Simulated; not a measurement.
**Trial inputs on KBiS2**

The reference input for the program (plane-wave DFT with PAW):

```yaml
crystal:
  lattice:
    - [2.0643987687, 1.1918811848, 7.36347]
    - [-2.0643987687, 1.1918811848, 7.36347]
    - [0.0, -2.3837623696, 7.36347]
  atoms:
    - { symbol: K, position: [0.5, 0.5, 0.5] }
    - { symbol: Bi, position: [0.0, 0.0, 0.0] }
    - { symbol: S, position: [0.73773, 0.73773, 0.73773] }
    - { symbol: S, position: [0.26227, 0.26227, 0.26227] }
basis:
  ecutwfc: 420
kpoints:
  mp_grid: { grid: [6, 6, 6] }
hamiltonian:
  xc: pbe
scf:
  occupations: { method: gaussian, width: 0.1 }
output:
  forces: true
  stress: true
  eigenvalues: true
```

Command:

```bash
dft run input.yaml --threads 1 --pin off --max-ram 1331MiB --backend cpu --events-out ev --progress --plain --runs-dir out
```

The run converges in 6 SCF iterations on 32 irreducible k-points: pressure 1.12 GPa, largest force 0.050 eV/Å, gap on the sampled k-points 1.48 eV.

Settings here are deliberately varied, not converged. Each trial's input is given as a difference from the reference's; energies are extrapolated to zero smearing where there is one, and pressure is positive in compression. Charged cells sit in a uniform background, and their pressures hang on that convention.

Trial 1:

```diff
 basis:
-  ecutwfc: 420
+  ecutwfc: 30
 hamiltonian:
-  xc: pbe
+  xc: mbj
 scf:
+  max_iter: 73
 output:
+  optics: { e_range: [0, 10], sigma: 0.2 }
```

The program refuses the input:

```text
Error: YAML parse error: error: line 16 column 7: hamiltonian.xc: unknown variant `mbj`, expected one of `lda`, `lda-pw`, `pw92`, `pbe`, `pbesol`, `rpbe`, `revpbe`, `blyp`, `pbe0`, `revpbe0`, `b3lyp`, `b3lyp5`, `hse06`, `wpbeh`, `hiss`, `lc_wpbe`, `cam_b3lyp`, `hf`, `r2scan` …
```

Trial 2:

```diff
+total_charge: 36
 scf:
+  max_iter: 78
```

The program refuses the input:

```text
Error: inconsistent input (total_charge): 36 leaves 0.000 electrons of the 36 valence electrons — a charged cell must keep at least one electron
```

Trial 3:

```diff
-basis:
-  ecutwfc: 420
+basis: {}
 hamiltonian:
+  dispersion: d3bj
+  pseudopotentials: { kind: nc }
```

The run converges in 9 SCF iterations on 32 irreducible k-points: at 898 eV, the cutoff that these potentials take when none is typed, pressure -0.76 GPa, largest force 0.027 eV/Å, gap on the sampled k-points 1.48 eV.

Trial 4:

```diff
 scf:
+  convergence: { dr2_threshold: -1.0e-06 }
+  max_iter: 72
```

The program refuses the input:

```text
Error: invalid value for `scf.convergence.dr2_threshold`: must be finite and > 0; got -0.000001 eV
```